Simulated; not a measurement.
CdSe with sulfur replacing Se: what each run costs

CdSe with sulfur replacing Se, neutral cell. Cell: 32 atoms, space group P3m1, a = 8.600 Å, b = 8.600 Å, c = 14.040 Å, α = 90.00°, β = 90.00°, γ = 120.00°.

All runs are DFT with the program on 4 threads of Arm Neoverse V1 (aarch64; 8 cores open to the job, memory cap 8.0 GiB, no GPU), a shared host.

Q: Rank the runs by wall time, shortest first.
A. relaxation of the ions, PBE, 420 eV, 3×3×2 k-points, smearing 0.01 eV
B. single point, PBE, 420 eV, 3×3×2 k-points, smearing 0.01 eV
C. single point at relaxed positions, r2SCAN, 500 eV, 3×3×2 k-points, smearing 0.01 eV

A: B (1.7 min, 5.3 GiB), C (3 min, 5.6 GiB), A (4.3 min, 5.5 GiB).
